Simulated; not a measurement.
# Al2InN3: pressure against volume

Al2InN3, Cmc2_1, a = 9.757 Å, b = 5.611 Å, c = 5.207 Å. The structure is a Materials Project entry; whether it is the stable form wasn't checked. The program: PBEsol, PAW, 420 eV, Γ-centred 6×6×6 mesh on 12 atoms, Gaussian smearing 0.02 eV; no spin polarisation. Shape and atoms are relaxed at each volume; pressure is positive in compression.

```tsv
V (Å³/atom)	P (GPa)
10.453	?
10.810	20.35
11.166	12.51
11.522	5.78
11.879	0.01
12.235	-4.94
12.591	-9.20
13.067	-13.93
```

**Question.** Take V0 = 11.879 Å³/atom, count pressures from its P0 = 0.01 GPa, fit the third-order Birch–Murnaghan form to the other rows, and predict the missing pressure.

**Answer.** With the Eulerian strain f = ½[(V0/V)^(2/3) − 1] and y = (P − P0)/[3f(1 + 2f)^(5/2)], the form is the line y = B0 + 1.5 B0 (B0′ − 4) f. Rows (f, y): 0.03244, 178.6; 0.02106, 178.5; 0.01028, 177.8; -0.00975, 177.8; -0.01903, 177.8; -0.03078, 177.0. Means f = 0.0007033, y = 177.92; Σ(Δf)² = 0.003003, ΣΔfΔy = 0.06483; the slope is their ratio. y = 177.9 + 21.59 f GPa, so B0 = 177.9 GPa and B0′ = 4 + 2 × (21.59)/(3 × 177.9) = 4.08. At V = 10.453, f = 0.04450, y = 178.86 and P = 29.56 GPa. The run gave 29.50 GPa, so the fit is 0.06 GPa too high, a small miss on the scale of the series.

Al2InN3 stiffens steadily on compression: equal volume steps cost progressively more pressure, and the extrapolated point continues the same smooth curve. The resistance comes from strong, polar covalent metal–nitrogen bonds, in which short-range repulsion between overlapping electron shells grows faster than the attraction as the bonds shorten. A bulk modulus of 177.9 GPa fits a nitride in which the longer, weaker In–N bonds soften a stiffer Al–N framework. The cell dimensions suggest an ordered wurtzite derivative, so bond-angle changes probably take up part of the strain as well.

With B0′ = 4.08, the third-order correction is small, and finite-strain geometry accounts for most of the curvature in pressure against volume. The close prediction supports the fit for modest extrapolation along this structural branch, but not its use at much stronger compression. Nor does the smooth curve rule out a pressure-driven transition: wurtzite nitrides typically give way to denser, six-coordinated rocksalt forms, and relaxation within the starting structure can pass such a crossing without any visible break.

Wall times with 12 atoms in the input, where recorded: PBEsol cell relaxation, 62 s on 4 threads of Intel Xeon at 2.7 GHz; PBEsol fixed-volume relaxation (7 runs), 1.9 to 2.5 min each on 2 threads of Intel Xeon at 2.5 GHz (Skylake/Cascade Lake). Launch command of the longest: `dft run input.yaml --threads 2 --pin off --max-ram 5120MiB --backend cpu --events-out ev --progress --plain --runs-dir out`. This isn't a like-for-like benchmark. The hosts were shared with other jobs. The program was a development build.
